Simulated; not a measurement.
The system is BaO.

```
CELL_PARAMETERS angstrom
0.00000 2.75000 2.75000
2.75000 0.00000 2.75000
2.75000 2.75000 0.00000
ATOMIC_POSITIONS crystal
Ba 0.00000 0.00000 0.00000
O 0.50000 0.50000 0.50000
```

Base run:

```yaml
Program: an electronic-structure code
Functional: LDA
Potentials_or_basis: all-electron LAPW, scalar-relativistic
Cutoff: 198 eV (chosen from the basis error)
Basis_error_allowed: 0.001 eV/atom
k_mesh: 8 × 8 × 8
Occupations: fermi-dirac, width 0.05 eV
Spin: no spin polarisation
```

Its results: band gap on the k mesh 1.83 eV, direct; pressure -2.8 GPa.

Task: The run is repeated on the same cell with these changes: functional from LDA to PBEsol. What comes out?

Result: Band gap on the k mesh 1.86 eV, direct; pressure -0.4 GPa.

PBEsol binds less tightly than LDA, so the same cell stands under more pressure.

Caveats: spin-orbit coupling is left out, which moves the levels of the heavy elements.

Wall times with 2 atoms in the input: PBEsol band structure, 6 s; LDA band structure, 6.1 s. They ran on one thread of Intel Xeon 6975P-C (Granite Rapids). This isn't a like-for-like benchmark. The hosts were shared, and the program was a development build.
